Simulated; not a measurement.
SnS:

```
CELL_PARAMETERS angstrom
0.00000 2.90000 2.90000
2.90000 0.00000 2.90000
2.90000 2.90000 0.00000
ATOMIC_POSITIONS crystal
Sn 0.50000 0.50000 0.50000
S 0.00000 0.00000 0.00000
```

Measurements of this composition are mostly on another form, of space group No. 62.

Base run:

- Program: an electronic-structure code
- Functional: revPBE
- Potentials or basis: built-in PAW
- Cutoff: 420 eV (not typed: the program's choice for these potentials)
- k mesh: 8 × 8 × 8
- Occupations: fermi-dirac, width 0.05 eV
- Spin: no spin polarisation

Its results: pressure 2.6 GPa.

Q: The run is repeated on the same cell with these changes: functional from revPBE to PBEsol. What comes out?

A: Pressure -1.8 GPa.

PBEsol binds more tightly than revPBE, so the same cell stands under less pressure.

Caveats: the PAW data sets come from PBE, with cores solved anew for the run's functional, which leaves a small shift of forces and pressure.

Wall-clock times with 2 atoms in the input: revPBE band structure, 2.1 s; PBEsol band structure, 2.3 s. They ran on 2 threads of Arm Neoverse V1. The times give a sense of scale, and aren't a controlled comparison. The hosts were shared with other jobs. The program was a development build.
